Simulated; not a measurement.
**4 guesses for Al3Pt2 and where they end**

These are results of an electronic-structure code, DFT PBE, scalar-relativistic, plane waves, PAW, not measurements. Settings: cutoff 420 eV, Γ-centred meshes spaced at most about 0.3 Å⁻¹, and about 0.25 Å⁻¹ or finer for metals (2π included), Gaussian smearing. No spin polarisation in the final relaxations.

Each guess was relaxed in cell and atoms at zero pressure, within the symmetry of its start. These are static total energies at zero pressure. Coordination counts all near atoms (those within 1.25 times the shortest distance at each site; a plus sign parts nearer from farther groups; a slash parts the counts of unlike sites).

| guess | made from | start group | V start (Å³/atom) | end group | V end (Å³/atom) | coordination at the end | gap on mesh (eV) | E over the lowest end (meV/atom) |
| --- | --- | --- | --- | --- | --- | --- | --- | --- |
| 1 | random cell | P4mm | 18.3 | P4/mmm | 17.7 | Al 4+4/16, Pt 5+1 | 0 | 526 |
| 2 | random cell | P6/mmm | 16.3 | P6/mmm | 25.1 | Al 2/8, Pt 3+6 | 0 | 1153 |
| 3 | a Materials Project cell | P-3m1 | 15.9 | P-3m1 | 16.3 | Al 11/6+6, Pt 8+3 | 0 | 0 |
| 4 | random cell | P-6m2 | 16.1 | ? | ? | ? | ? | ? |

Guess 4 as it starts:

```xyz
5
Lattice="3.6732 0.0000 0.0000 -1.8366 3.1810 0.0000 0.0000 0.0000 6.8730" Properties=species:S:1:pos:R:3 pbc="T T T"
Al    1.8366    1.0603    4.3995
Al    1.8366    1.0603    2.4734
Al    1.8366    1.0603    0.0000
Pt    0.0000    2.1207    3.4365
Pt    0.0000    0.0000    0.0000
```

Problem. Fill in the missing row: what does this guess relax into, and where does it rank?

Solution. It ends in space group P-6m2 (No. 187), with a = 3.961 Å, c = 7.913 Å, 21.5 Å³/atom and no gap. It lies 0.93 eV/atom over the lowest end, above guess 1 and below guess 2. Counting all near atoms, this end has Al 3+2/5, Pt 3/6 and the lowest (guess 3) has Al 11/6+6, Pt 8+3.

Space group P-6m2 (No. 187). a = 3.961 Å, b = 3.961 Å, c = 7.913 Å, α = 90.00°, β = 90.00°, γ = 120.00°
```tsv
atom	site	symmetry	x	y	z
Al	2h	3m.	0.3333	0.6667	0.6656
Al	1c	-6m2	0.3333	0.6667	0.0000
Pt	1b	-6m2	0.0000	0.0000	0.5000
Pt	1e	-6m2	0.6667	0.3333	0.0000
```

The zero of energy is the elements' standard structures at the same level; no fitted shifts are applied.

Problem. Is the lowest end bound against the elements?

Solution. Yes: its formation energy is −0.98 eV/atom. Whether it is stable depends on the other phases of the system, which aren't compared here.

These runs have no spin–orbit coupling, which can matter for Pt. Cells relaxed within their symmetry can be saddle points. Some structure types and database cells were kept out of the candidates from the start, so a known form may be missing.

Time and hardware: 4 of the runs behind this (PBE cell relaxation; inputs of 5 atoms) needed 43 to 72 s of wall time each, on one thread of Arm Neoverse V2. Launch command: `dft run input.yaml --threads 1 --pin off --max-ram 2560MiB --backend cpu --events-out ev --progress --plain --runs-dir out`. The hosts were shared, and the program was a development build.
